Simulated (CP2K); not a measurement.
HgS under changes of volume

One of the cells (21.736 Å³/atom); the others are scaled copies at fixed shape and fractional positions:

```
Hg S
1.0
     3.94674    0.00000    0.00000
     1.97337    3.41798    0.00000
     1.97337    1.13933    3.22250
Hg S
1 1
Cartesian
  0.0000 0.0000 0.0000
  3.9467 2.2787 1.6112
```

Measurements of this composition are mostly on another form, of space group No. 152.

- Program: CP2K 2026.2
- Functional: PBEsol
- Potentials or basis: POTENTIAL_UZH Hg GTH-PBE-q12, S GTH-PBE-q6; TZVP-MOLOPT-PBE-GTH basis
- Density cutoff: 6123 eV
- k mesh: 8 × 8 × 8
- Occupations: fermi-dirac, width 0.05 eV
- Spin: no spin polarisation

| volume (Å³/atom) | energy over the lowest point (meV/atom) | pressure (GPa) |
| --- | --- | --- |
| 20.431 | 0.00 | 0.5 |
| 20.866 | 0.99 | -1.2 |
| 21.301 | ? | ? |
| 21.736 | 15.35 | -4.0 |
| 22.170 | 27.73 | -5.1 |
| 22.605 | 43.01 | -6.1 |
| 23.040 | 60.83 | -7.0 |

Task: What does the run at 21.301 Å³/atom give?

Result: Energy over the lowest point 6.28 meV/atom; pressure -2.7 GPa.

Worked out: A Birch-Murnaghan fit of order 3 (a polynomial in V^(-2/3)) to the other rows has its minimum at 20.55 Å³/atom with B0 = V·E''(V) = 82 GPa and B' = 5.2. It gives 6.28 meV/atom at 21.301 Å³/atom, against the run's 6.28, and -dE/dV = -2.7 GPa, against -2.7.

Energies are extrapolated to zero smearing.

Caveats: the potentials were made for another functional, which shifts forces and pressure; the basis of atomic orbitals isn't converged, which shifts pressures, moduli and gaps.

Timing: 7 timed runs behind this (PBEsol single point; inputs of 2 atoms) took 36 to 51 s of wall time each (median 45 s), on one thread of AMD EPYC 7R43 (Zen 3). Launch command: `OMP_NUM_THREADS=1 cp2k.psmp -i hgs_eos.inp -o hgs_eos.out`. The hosts were shared with other jobs, which can slow a run.
